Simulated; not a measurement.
Write the native input for the program that does the following.

```yaml
Task: relaxation of cell and atoms
Functional: PBEsol
Potentials_or_basis: built-in PAW
Cutoff: "420 eV (not typed: the program's choice for these potentials)"
k_mesh: 7 × 7 × 7
Occupations: fermi-dirac, width 0.05 eV
Spin: no spin polarisation
Target_pressure_GPa: 0
```

The system is HfPbO3.

```
Pb Hf O
1.0
     4.15548    0.00000    0.00000
     0.00000    4.15548    0.00000
     0.00000    0.00000    4.15548
Pb Hf O
1 1 3
Direct
  0.00000 0.00000 0.00000
  0.50000 0.50000 0.50000
  0.50000 0.50000 0.00000
  0.50000 0.00000 0.50000
  0.00000 0.50000 0.50000
```

The cell comes from a database or a generator and needn't be the stable form of this composition.

These files were run (other wordings do the same):

input.yaml

```yaml
crystal:
  lattice:
    - [4.155481, 0.0, 0.0]
    - [0.0, 4.155481, 0.0]
    - [0.0, 0.0, 4.155481]
  atoms:
    - { symbol: Pb, position: [0.0, 0.0, 0.0] }
    - { symbol: Hf, position: [0.5, 0.5, 0.5] }
    - { symbol: O, position: [0.5, 0.5, 0.0] }
    - { symbol: O, position: [0.5, 0.0, 0.5] }
    - { symbol: O, position: [0.0, 0.5, 0.5] }
hamiltonian:
  xc: pbesol
  pseudopotentials: { kind: paw }
kpoints:
  mp_grid: { grid: [7, 7, 7] }
scf:
  occupations: { method: fermi_dirac, width: 0.05 }
output:
  forces: true
  stress: true
  eigenvalues: true
relax:
  f_tol: 0.01
  max_steps: 40
  cell: { stress_tol: 0.05 }
```

Potentials or basis: built-in PAW.

The run is started by

```bash
$ dft run input.yaml --threads 2 --pin off --max-ram 5632MiB --backend cpu --events-out ev --progress --plain --runs-dir out
```

It gave:

| Quantity | Value |
| --- | --- |
| Relaxed volume | 13.98 Å³/atom |
| Relaxed cell | a = 4.119 Å, b = 4.119 Å, c = 4.119 Å, α = 90.00°, β = 90.00°, γ = 90.00° |
| Space group after relaxing (to 0.05 Å) | Pm-3m (No. 221) |
| Energy gained by relaxing | 5.3 meV/atom |
| Ionic steps | 7 |
| Pressure after relaxing | 0.0 GPa |
| Band gap on the k mesh | 2.71 eV, indirect (least direct gap 2.77 eV) |

Caveat: odd divisions of the mesh miss points on the zone boundary, where band edges often lie, so the gap on the mesh can be too wide; the plane-wave basis is chosen anew once the cell has moved, so the energies of steps on either side of that aren't comparable; the pressure holds a Pulay correction of +0.6 GPa for the finite cutoff; spin-orbit coupling is left out, which as a rule narrows the gap of such compounds by several tenths of an eV; the PAW data sets come from PBE, with cores solved anew for the run's functional, which leaves a small shift of forces and pressure.

Run time: 12 s on 2 threads of Arm Neoverse V2, with other jobs on the host, peak memory 0.4 GiB.
